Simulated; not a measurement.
# LiCNO (R3m) under strain

LiCNO (R3m) from a database structure, relaxed with r2SCAN in a PAW code. It is trigonal, R3m (No. 160); conventional cell a = 3.235 Å, c = 14.248 Å, 10.76 Å³ an atom. Around Li lie 3 N at 2.15 Å and 3 O at 2.27 Å; around C lie 1 N at 1.18 Å and 1 O at 1.21 Å; around N lie 1 C at 1.18 Å and 3 Li at 2.15 Å; around O lie 1 C at 1.21 Å and 3 Li at 2.27 Å.

The axes x, y and z are those of this cell:
```
CELL_PARAMETERS angstrom
1.61770 0.93398 4.74919
-1.61770 0.93398 4.74919
0.00000 -1.86796 4.74919
ATOMIC_POSITIONS crystal
Li 0.00658 0.00658 0.00658
C 0.49711 0.49711 0.49711
N 0.41407 0.41407 0.41407
O 0.58224 0.58224 0.58224
```

Unstrained: PBE gives an indirect gap of 4.901 eV, from T to Γ; the least direct gap is 5.049 eV at Γ. The r2SCAN gap is indirect, 5.354 eV (T to Γ), below the direct gap of 5.511 eV at Γ. With HSE06 the valence top lies at T and the conduction bottom at Γ, 6.332 eV higher; the smallest vertical gap, at Γ, is 6.495 eV. Meshes: PBE 10×10×10, r2SCAN 10×10×10, HSE06 6×6×6. Strains are changes of length per length. After each strain the atoms were relaxed again with r2SCAN within the symmetry that the strain leaves, so tilts or polar shifts that break it weren't tested; points keep the names that they have in the unstrained zone. The values are computed, spin-unpolarised, and not measurements.

Changes of the least gap in eV (an overlap counts as a negative gap):
```
                                                       strain  volume change (%)  space group     PBE  r2SCAN   HSE06  energy rise, r2SCAN (meV/atom)
                                     uniaxial -3.34 % along y               -3.3           Cm  +0.003  +0.008  +0.012                             2.4
epitaxial +0.66 % in the xy plane, free normal strain -0.11 %               +1.2          R3m  -0.010  -0.012  -0.013                             0.2
                                     uniaxial -0.98 % along z               -1.0          R3m  +0.011  +0.009  +0.012                             0.5
                            isotropic -5.69 % on every length              -16.1          R3m  +0.155  +0.173  +0.186                            54.9
```

Uniaxial -3.34 % along y, other directions held. HSE06: the gap goes from 6.332 to 6.344 eV (+0.012 eV). Stress change with r2SCAN, compression positive: xx +0.92, yy +2.26, zz +0.59, yz +0.22 GPa.

Epitaxial +0.66 % in the xy plane, free normal strain -0.11 %. HSE06: the gap goes from 6.332 to 6.319 eV (-0.013 eV). Stress change with r2SCAN, compression positive: xx -0.50, yy -0.50, zz -0.03 GPa.

Uniaxial -0.98 % along z, other directions held. HSE06: the gap goes from 6.332 to 6.344 eV (+0.012 eV). Stress change with r2SCAN, compression positive: xx +0.16, yy +0.16, zz +1.63 GPa.

Isotropic -5.69 % on every length. HSE06: the gap goes from 6.332 to 6.518 eV (+0.186 eV). Stress change with r2SCAN, compression positive: xx +9.20, yy +9.20, zz +18.28 GPa. For HSE06, dE_g/d ln V = -1.1 eV over this step.

Wall times with 4 atoms in the input: PBE single point (5 runs), 2 to 5.5 s each; r2SCAN single point (5 runs), 4.9 to 10 s each; HSE06 single point (5 runs), 35 to 51 s each. They ran on 4 threads of Arm Neoverse V2. Launch command: `dft run input.yaml --threads 4 --pin off --max-ram 4608MiB --backend cpu --events-out ev --progress --plain --runs-dir out`. Each time covers all that its run computed. The hosts were shared, so the times are rough. The program was a development build.
